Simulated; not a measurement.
How HfS3 stores the work of compression

Theory: DFT r2SCAN, scalar-relativistic, plane waves, PAW. (500 eV cutoff, 6×8×4 k-mesh, Gaussian smearing of 0.02 eV, no spin polarisation)

The relaxed crystal:

```
Hf S
1.0
     5.14253    0.00000    0.00337
     0.00000    3.60870    0.00000
    -1.20192    0.00000    9.14743
Hf S
2 6
Cartesian
  0.6836 2.7065 5.9540
  3.2570 0.9022 3.1968
  4.2948 2.7065 1.6423
  -0.3542 0.9022 7.5085
  0.6848 0.9022 4.1022
  3.2558 2.7065 5.0486
  1.7232 0.9022 7.5077
  2.2174 2.7065 1.6431
```

Cell and atoms were relaxed at each target pressure within the start's symmetry (P2_1/m), at zero temperature; other phases can be more stable under pressure. H = E + PV with P the target; E is the free energy at the smearing used, whose derivative the pressure is, per atom and counted from zero pressure.

Spin-orbit coupling is left out, which matters for the bands and energies of heavy elements.

```csv
P (GPa),V (Å³/atom),E − E0 (meV),H − H0 (meV)
0,21.221,0.0,0.0
1,20.540,1.9,130.1
4,19.388,18.9,502.9
12,17.682,99.9,1424.2
25,16.029,285.8,2786.9
```

Question: Thermodynamics gives dH/dP = V along a relaxed path. Integrate V over P by the trapezoid rule and compare with the computed enthalpies.

Answer: With 1 eV/Å³ = 160.22 GPa, each step adds the mean volume times ΔP / 160.22:
```json
{"P (GPa)": "1", "∫V dP (meV)": "130.3", "H − H0 (meV)": "130.1", "difference (meV)": "0.2"}
{"P (GPa)": "4", "∫V dP (meV)": "504.1", "H − H0 (meV)": "502.9", "difference (meV)": "1.2"}
{"P (GPa)": "12", "∫V dP (meV)": "1429.6", "H − H0 (meV)": "1424.2", "difference (meV)": "5.4"}
{"P (GPa)": "25", "∫V dP (meV)": "2797.2", "H − H0 (meV)": "2786.9", "difference (meV)": "10.4"}
```

V(P) curves upward, so the trapezoid rule runs high; integrating a smooth curve through the same points (P as a polynomial of degree 4 in ln V) puts that excess at about 10.6 meV at 25 GPa, against the 10.4 meV found.

Question: At 25 GPa, how much of the enthalpy change is stored energy and how much is the PV term?

Answer: E rises by 286 meV/atom and PV is 25 × 16.029 / 160.22 = 2501 meV/atom, so PV makes 90 % of ΔH. So between rival structures at high pressure a small difference in volume can outweigh the difference in energy: 1 % of this volume is worth 25.0 meV/atom at this pressure.

Question: What bulk modulus do the lowest pressures give?

Answer: From the pressures that the runs reached, 0.00 GPa (21.221 Å³) and 1.02 GPa (20.540 Å³), B = −ΔP/Δln V = 1.02 / 0.0326 = 31 GPa, a mean over that range.

Question: The gap is 1.477 eV at 0.00 GPa and 1.450 eV at 1.02 GPa. What pressure coefficient and volume deformation potential follow?

Answer: dE_g/dP = -26.4 meV/GPa, and a_V = dE_g/d ln V = −B dE_g/dP = 0.82 eV. A gap that closes or barely moves under pressure is usual where the conduction edge lies away from the zone centre, has d character, or where the bands broaden faster than they shift. The band edges lie at other k points in the two runs, so this is a mean over different edges. Gaps are generalised Kohn–Sham gaps over the whole zone.

Time and hardware: 9 of the runs behind this (inputs of 8 atoms) took 76 s to 3.7 min of wall time each (median 2.8 min), on 2 threads of Arm Neoverse V2 or virtual AMD Turin (Zen 5). For example: r2SCAN cell relaxation, 2.8 min. Launch command: `dft run input.yaml --threads 2 --pin off --max-ram 5120MiB --backend cpu --events-out ev --progress --plain --runs-dir out`. The hosts were shared with other jobs. The program was a development build.
